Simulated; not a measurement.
Crystal: Te2W.

```
W Te
1.0
     3.56155    0.00000    0.00000
    -1.78077    3.08439    0.00000
     0.00000    0.00000   14.84723
W Te
2 4
Direct
  0.66667 0.33333 0.75000
  0.33333 0.66667 0.25000
  0.33333 0.66667 0.62918
  0.66667 0.33333 0.37082
  0.66667 0.33333 0.12918
  0.33333 0.66667 0.87082
```

Measurements of this composition are mostly on another form, of space group No. 31.

```yaml
Program: an electronic-structure code
Task: relaxation of cell and atoms
Functional: LDA
Potentials_or_basis: built-in PAW
Cutoff: "420 eV (not typed: the program's choice for these potentials)"
k_mesh: 9 × 9 × 2
Occupations: fermi-dirac, width 0.05 eV
Spin: no spin polarisation
```

At the start: volume 27.18 Å³/atom.

Q: Where does the relaxation end?

A: It ends after 7 steps and the volume is 24.13 Å³/atom (-11.2 %); space group P6_3/mmc (No. 194, to 0.05 Å).

Step by step:
| step | energy change (eV) | largest force (eV/Å) | volume (Å³) |
| --- | --- | --- | --- |
| 1 | 0.0000 | 0.2920 | 163.10 |
| 2 | -0.1579 | 0.0139 | 152.26 |
| 3 | -0.1885 | 0.0792 | 146.79 |
| 4 | -0.1964 | 0.0279 | 143.10 |
| 5 | -0.1986 | 0.0073 | 144.73 |
| 6 | -0.1986 | 0.0000 | 144.75 |
| 7 | -0.1947 | 0.0004 | 144.75 |

Final structure:
```xyz
6
Lattice="3.4756 0.0000 0.0000 -1.7378 3.0099 0.0000 0.0000 0.0000 13.8372" Properties=species:S:1:pos:R:3 pbc="T T T"
W     1.7378    1.0033   10.3779
W     0.0000    2.0066    3.4593
Te    0.0000    2.0066    8.5742
Te    1.7378    1.0033    5.2630
Te    1.7378    1.0033    1.6556
Te    0.0000    2.0066   12.1816
```

Caveat: the plane-wave basis is chosen anew once the cell has moved, so the energies of steps on either side of that aren't comparable; the PAW data sets come from PBE, with cores solved anew for the run's functional, which leaves a small shift of forces and pressure.

Time and hardware: a run of the LDA cell relaxation behind this (6 atoms in its input) needed 68 s of wall time on one thread of Intel Xeon at 2.3 GHz, with a peak memory of 0.52 GiB. Command: `dft run input.yaml --threads 1 --pin off --max-ram 3584MiB --backend cpu --events-out ev --progress --plain --runs-dir out`. The host was shared, so the time is rough. The program was a development build.
